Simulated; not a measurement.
# Substitutions in Sr

Computed with an electronic-structure code, DFT PBEsol, scalar-relativistic, plane waves, PAW. Settings: 420 eV cutoff, 12×12×4 k-mesh, Gaussian smearing of 0.10 eV, no spin polarisation.

Starting point, cell and atoms relaxed:

```cif
data_structure
_symmetry_space_group_name_H-M 'P 1'
_symmetry_Int_Tables_number 1
_cell_length_a 4.1899
_cell_length_b 4.1899
_cell_length_c 13.7203
_cell_angle_alpha 90.000
_cell_angle_beta 90.000
_cell_angle_gamma 120.000
_cell_volume 208.59
loop_
_atom_site_label
_atom_site_type_symbol
_atom_site_fract_x
_atom_site_fract_y
_atom_site_fract_z
_atom_site_occupancy
Sr1 Sr 0.00000 0.00000 0.00000 1
Sr2 Sr 0.33333 0.66667 0.25000 1
Sr3 Sr 0.00000 0.00000 0.50000 1
Sr4 Sr 0.66667 0.33333 0.75000 1
```

Each substitution replaces an element on all its sites; cell and atoms are then relaxed within the symmetry of the start. The crystals needn't be the stable forms of their compositions. Mesh and smearing follow each crystal's size and gap, and collinear spin was kept, from parallel moments, in Co alone; the others ran without spin polarisation.

Energies of formation count from the elements' standard states in the same functional (gases as molecules, bromine and mercury as crystals, carbon as graphite, phosphorus as black phosphorus), at zero temperature and without zero-point motion.

**Question.** Rank these by volume per atom, smallest first.
A. Mg (Sr→Mg)
B. Zn (Sr→Zn)
C. Y (Sr→Y)
D. Co (Sr→Co)
E. Sr (the start)

**Answer.** D (10.39 Å³), B (14.33 Å³), A (22.58 Å³), C (30.88 Å³), E (52.15 Å³).

**Question.** Rank them by formation energy in this structure, most negative first. Some lie within 10 meV/atom of each other, which is a tie at this accuracy.
A. Zn (Sr→Zn)
B. Y (Sr→Y)
C. Mg (Sr→Mg)
D. Co (Sr→Co)
E. Sr (the start)

**Answer.** E (0.002 eV/atom), B (0.003 eV/atom), C (0.005 eV/atom), D (0.006 eV/atom), A (0.007 eV/atom).

Time and hardware: 10 of the runs behind this took 0.83 s to 3 min of wall time each (median 28 s), on 1 to 4 threads of Arm Neoverse V1 (where recorded). Launch command of the longest: `dft run input.yaml --threads 1 --pin off --max-ram 2560MiB --backend cpu --events-out ev --progress --plain --runs-dir out`. Some hosts were shared, so the times are rough. The program was a development build.
